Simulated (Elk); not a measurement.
# KF (Fm-3m): what TB-mBJ changes

```yaml
crystal:
  lattice:
    - [0.00000, 2.67185, 2.67185]
    - [2.67185, 0.00000, 2.67185]
    - [2.67185, 2.67185, 0.00000]
  atoms:
    - { symbol: K, position: [0.00000, 0.00000, 0.00000] }
    - { symbol: F, position: [0.50000, 0.50000, 0.50000] }
```

Conventional cell: a = 5.344 Å, b = 5.344 Å, c = 5.344 Å, α = 90.00°, β = 90.00°, γ = 90.00°. Around K (atom 1) lie 6 F at 2.67 Å. F (atom 2) is surrounded by 6 K at 2.67 Å.

Level of theory, where no other is named: LDA, all-electron APW+lo in Elk 11.2.3 with local patches, scalar-relativistic. k mesh 8×8×8, Fermi-Dirac smearing of 0.027 eV, RKmax 7.5. Cell and positions are as listed in the database, not relaxed. This phase needn't be the one found at ambient conditions.

The LDA gap on a 10×10×10 mesh is 5.801 eV. What does the TB-mBJ potential give (10×10×10 mesh)?

10.201 eV with c = 1.533; the least direct gap is 10.201 eV.

How do the optical peaks compare (independent particles; heights depend on the line widths given, and the highest peak can be another feature in each run)?

LDA:

| Quantity | Value |
| --- | --- |
| Window top | 20 eV |
| Line width | 0.1905 eV |
| Further gaussian width | 0.3 eV |
| Highest eps2 peak energy x | 18.4 eV |
| Highest eps2 peak height x | 2.261 |
| Refractive index at 1 eV, x-polarised | 1.464 |
| Refractive index at 2 eV, x-polarised | 1.472 |

TB-mBJ:

```json
{
  "Window top": "20 eV",
  "Line width": "0.1361 eV",
  "Further gaussian width": "0.3 eV",
  "Highest loss peak energy x": "14.17 eV",
  "Highest loss peak height x": "0.5644",
  "Highest eps2 peak energy x": "12.77 eV",
  "Highest eps2 peak height x": "1.525",
  "Refractive index at 1 eV, x-polarised": "1.311",
  "Refractive index at 2 eV, x-polarised": "1.314"
}
```

How do the band masses compare? Directions are Cartesian, branches that no parabola fits are left out, and branches are counted from each run's own edge, so equal numbers needn't be the same band.

LDA:

| Item | Value |
| --- | --- |
| Band gap | 5.801 eV |

```
      side  k a (r.l.u.)  k b (r.l.u.)  k c (r.l.u.)  direction  number  level from edge (eV)  band mass (mₑ)
   valence             0             0             0        100       3                     0          -0.981
   valence             0             0             0        100       2                     0           -15.1
   valence             0             0             0        100       1                     0           -15.1
conduction             0             0             0        100       1                     0           0.531
   valence             0             0             0        110       3                     0           -1.31
   valence             0             0             0        110       2                     0           -3.09
   valence             0             0             0        110       1                     0           -15.2
conduction             0             0             0        110       1                     0           0.531
   valence             0             0             0        111       3                     0           -1.48
   valence             0             0             0        111       2                     0           -4.21
   valence             0             0             0        111       1                     0           -4.21
conduction             0             0             0        111       1                     0           0.531
```

TB-mBJ:

```json
{
  "Band gap": "10.2 eV"
}
```

```csv
side,k a (r.l.u.),k b (r.l.u.),k c (r.l.u.),direction,number,level from edge (eV),band mass (mₑ)
valence,0,0,0,100,3,0,-1.92
conduction,0,0,0,100,1,0,0.647
valence,0,0,0,110,3,0,-2.83
valence,0,0,0,110,2,0,-4.87
conduction,0,0,0,110,1,0,0.647
valence,0,0,0,111,3,0,-3.36
valence,0,0,0,111,2,0,-6.71
valence,0,0,0,111,1,0,-6.71
conduction,0,0,0,111,1,0,0.647
```

On TB-mBJ bands, with local fields and a 10×10×10 mesh, what does TDDFT give with the bootstrap kernel?

```json
{"Window top": "20 eV", "Line width": "0.1361 eV", "Further gaussian width": "0.3 eV", "Highest loss peak energy x": "13.1 eV", "Highest loss peak height x": "0.9355", "Highest eps2 peak energy x": "11.02 eV", "Highest eps2 peak height x": "3.669", "Refractive index at 1 eV, x-polarised": "1.368", "Refractive index at 2 eV, x-polarised": "1.372"}
```

How do the TB-mBJ gap and conduction levels move with ln V (eV, read on the k mesh of the ground-state run, against the valence maximum; volume scaled by ±3 % with shape and fractional positions held)?

```json
{"Gap slope": "-4.522 eV", "TB-mBJ c slope": "-0.004612"}
```

| name | level slope (eV) |
| --- | --- |
| Gamma | -4.52 |
| L | -3 |
| K | -1.82 |
| X | -0.72 |
| W | -2.76 |

Keep in mind: TB-mBJ has no energy functional, levels alone carry meaning; semilocal gaps are low, and what follows the gap (onsets, screening, light masses) shifts with it; this read-out of Elk was held against a second program or published values on a few crystals only; spectra summed at the mesh points alone; without spin-orbit coupling, bands that meet at the valence top are not the light and heavy holes of experiment; TB-mBJ tends to narrow bands, so its masses often come out heavy; local fields cut at few waves.

Cost: 10 timed runs behind this (inputs of 2 atoms) needed 2.4 to 74 s of wall time each (median 3 s), on one thread of Intel Xeon 6975P-C (Granite Rapids). Launch command: `OMP_NUM_THREADS=1 elk`. The hosts were shared with other jobs, which can slow a run.
